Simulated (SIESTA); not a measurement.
SiO2 under changes of volume

One of the cells (12.634 Å³/atom); the others are scaled copies at fixed shape and fractional positions:

```
Si O
1.0
     4.91656    0.00000    0.00000
    -2.45828    4.25786    0.00000
     0.00000    0.00000    5.43163
Si O
3 6
Cartesian
  2.3049 0.0000 3.6211
  1.3058 2.2618 0.0000
  -1.1524 1.9961 1.8105
  3.2409 0.6154 2.4561
  2.7632 2.4989 0.6455
  1.3708 1.1435 4.2666
  0.3049 1.7589 1.1650
  0.7826 3.6424 4.7861
  -1.0875 3.1144 2.9756
```

The cell comes from a database or a generator and needn't be the stable form of this composition.

```yaml
Program: SIESTA 5.4.2
Functional: PBEsol
Potentials_or_basis: PseudoDojo 0.4 standard (PBEsol files)
Basis: DZP (energy shift 0.003 Ry)
Grid_cutoff: 800 Ry
Energy_shift: 0.003 Ry
k_mesh: 4 × 4 × 4
Occupations: fermi-dirac, width 0.05 eV
Spin: no spin polarisation
```

```tsv
volume (Å³/atom)	energy over the lowest point (meV/atom)	pressure (GPa)	gap on the mesh (eV)	largest force (eV/Å)
11.876	56.22	18.1	6.43	1.306
12.129	31.66	13.1	6.27	1.028
12.381	?	?	?	?
12.634	4.24	4.6	5.96	0.540
12.887	0.00	0.9	5.79	0.327
13.139	1.29	-2.5	5.62	0.141
13.392	7.65	-5.5	5.45	0.119
```

**Question.** What does the run at 12.381 Å³/atom give?

**Answer.** Energy over the lowest point 14.58 meV/atom; pressure 8.6 GPa; gap on the mesh 6.12 eV; largest force 0.774 eV/Å.

Worked out: A Birch-Murnaghan fit of order 3 (a polynomial in V^(-2/3)) to the other rows has its minimum at 12.95 Å³/atom with B0 = V·E''(V) = 176 GPa and B' = 3.9 at fixed shape and positions, which overstates the stiffness. It gives 14.61 meV/atom at 12.381 Å³/atom, against the run's 14.58, and -dE/dV = 8.6 GPa, against 8.6. A parabola through the other rows of the gap, of slope -7.81 eV per unit of ln V there, gives 6.12 eV, against the run's 6.12.

Energies are extrapolated to zero smearing.

Caveats: the basis of atomic orbitals isn't converged, which shifts pressures, moduli and gaps; forces of over 1 eV/Å show positions far from the minimum, so gaps and moduli don't describe the material at rest (some runs).

A mesh can miss the band edges.

Time and hardware: 7 timed runs behind this (PBEsol single point; inputs of 9 atoms) needed 91 s to 1.8 min of wall time each (median 1.7 min), on one thread of Arm Neoverse V1. Launch command of the longest: `siesta SiO2.fdf > SiO2.out 2>&1`. The hosts were shared with other jobs.
